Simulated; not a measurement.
A relaxation computed with an electronic-structure code, from input to last step.

```yaml
crystal:
  lattice:
    - [4.1130353851, 0.0, 0.0]
    - [0.0, 4.1130353851, 0.0]
    - [0.0, 0.0, 6.0811177704]
  atoms:
    - { symbol: In, position: [0.0, 0.0, 0.5] }
    - { symbol: Ga, position: [0.5, 0.5, 0.0] }
    - { symbol: As, position: [0.5, 0.0, 0.7695708563] }
    - { symbol: As, position: [0.0, 0.5, 0.2304291437] }
basis:
  ecutwfc: 420
kpoints:
  mp_grid: { grid: [12, 12, 10] }
hamiltonian:
  xc: pbesol
scf:
  occupations: { method: gaussian, width: 0.1 }
output:
  forces: true
  stress: true
  eigenvalues: true
  write_density: true
  write_potential: true
  elf: true
  volumetric_format: npy
relax:
  adjacent_minimum: "off"
  f_tol: 0.008
  max_steps: 40
  cell: { stress_tol: 0.015, fix: [c, angles] }
```

```bash
dft run input.yaml --threads 1 --pin off --max-ram 2560MiB --backend cpu --events-out ev --progress --plain --runs-dir out
```

These are results of DFT PBEsol, scalar-relativistic, plane waves, PAW, not measurements.

Of 4 frames 3 are shown, positions in Å and forces in eV/Å; the SCF threshold varies from step to step. Steps run on the plane waves of an earlier cell, with a Pulay correction in the pressure. The basis is chosen afresh for the last frame, the zero of the energies, and at times for earlier ones too; energy and pressure step there, also at an unchanged geometry.

```xyz
4
Lattice="4.1130 0.0000 0.0000 0.0000 4.1130 0.0000 0.0000 0.0000 6.0811" Properties=species:S:1:pos:R:3:forces:R:3 pbc="T T T" step=1 free_energy_over_end_meV_per_atom=0.14 pressure_GPa=-0.93
In    0.0000    0.0000    3.0406    0.0000    0.0000    0.0000
Ga    2.0565    2.0565    0.0000    0.0000    0.0000    0.0000
As    2.0565    0.0000    4.6799    0.0000    0.0000   -0.0141
As    0.0000    2.0565    1.4013    0.0000    0.0000    0.0141
4
Lattice="4.1005 0.0000 0.0000 0.0000 4.1005 0.0000 0.0000 0.0000 6.0811" Properties=species:S:1:pos:R:3:forces:R:3 pbc="T T T" step=2 free_energy_over_end_meV_per_atom=0.00 pressure_GPa=-0.57
In    0.0000    0.0000    3.0406    0.0000    0.0000    0.0000
Ga    2.0502    2.0502    0.0000    0.0000    0.0000    0.0000
As    2.0502    0.0000    4.6760    0.0000    0.0000    0.0335
As    0.0000    2.0502    1.4051    0.0000    0.0000   -0.0335
4
Lattice="4.1023 0.0000 0.0000 0.0000 4.1023 0.0000 0.0000 0.0000 6.0811" Properties=species:S:1:pos:R:3:forces:R:3 pbc="T T T" step=4 free_energy_over_end_meV_per_atom=0.00 pressure_GPa=-0.63
In    0.0000    0.0000    3.0406    0.0000    0.0000    0.0000
Ga    2.0512    2.0512    0.0000    0.0000    0.0000    0.0000
As    2.0512    0.0000    4.6794    0.0000    0.0000   -0.0050
As    0.0000    2.0512    1.4018    0.0000    0.0000    0.0050
```

Time: 2.8 min on 1 thread of AMD EPYC 7R43 64-Core Processor (Zen 3), with other jobs on the host, peak memory 0.75 GiB.